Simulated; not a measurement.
The system is SnS.

```
Sn S
1.0
     2.07400   -5.74000    0.00000
     2.07400    5.74000    0.00000
     0.00000    0.00000    4.17700
Sn S
2 2
Direct
  0.12000 0.88000 0.75000
  0.88000 0.12000 0.25000
  0.34900 0.65100 0.75000
  0.65100 0.34900 0.25000
```

Measurements of this composition are mostly on another form, of space group No. 62.

| Quantity | Value |
| --- | --- |
| Program | unnamed code |
| Task | single point |
| Functional | PBE |
| Potentials or basis | built-in PAW |
| Cutoff | 420 eV (not typed: the program's choice for these potentials) |
| k mesh | 7 × 7 × 7 |
| Occupations | fermi-dirac, width 0.05 eV |
| Spin | no spin polarisation |

On this cell: pressure -1.4 GPa; largest force 0.427 eV/Å; band gap on the k mesh 0.85 eV, indirect (least direct gap 0.98 eV).

The same run follows on a disturbed copy (atoms moved at random, drawn with an rms of 0.05 Å):

```
Sn S
1.0
     2.07400   -5.74000    0.00000
     2.07400    5.74000    0.00000
     0.00000    0.00000    4.17700
Sn S
2 2
Direct
  0.12828 0.88525 0.74944
  0.87407 0.11007 0.25507
  0.35387 0.65966 0.74928
  0.65232 0.35398 0.25148
```

What does the disturbed cell give?

The energy moves by +1.8 meV/atom; pressure -1.3 GPa; largest force 0.567 eV/Å; band gap on the k mesh 0.85 eV, indirect (least direct gap 0.97 eV).

Forces in eV/Å, atoms in the order of the input:
```
Sn   0.014 -0.274  0.009
Sn  -0.036  0.566  0.006
S    0.010 -0.123 -0.001
S    0.012 -0.168 -0.014
```

Stress tensor (GPa, compression positive):
```
-1.86 -0.02 -0.02
-0.02 -0.29 -0.06
-0.02 -0.06 -1.88
```

Caveats: odd divisions of the mesh miss points on the zone boundary, where band edges often lie, so the gap on the mesh can be too wide; spin-orbit coupling is left out, which moves the levels of the heavy elements; the cell was measured hot, at 905 K.

A k mesh can miss the band edges.

Run times: of two timed runs behind this (PBE single point; inputs of 4 atoms), the shorter took 6.1 s of wall time and the longer 24 s, on one thread of Intel Xeon at 2.3 GHz. Launch command: `dft run input.yaml --threads 1 --pin off --max-ram 3584MiB --backend cpu --events-out ev --progress --plain --runs-dir out`. The hosts were shared, so the times are rough. The program was a development build.
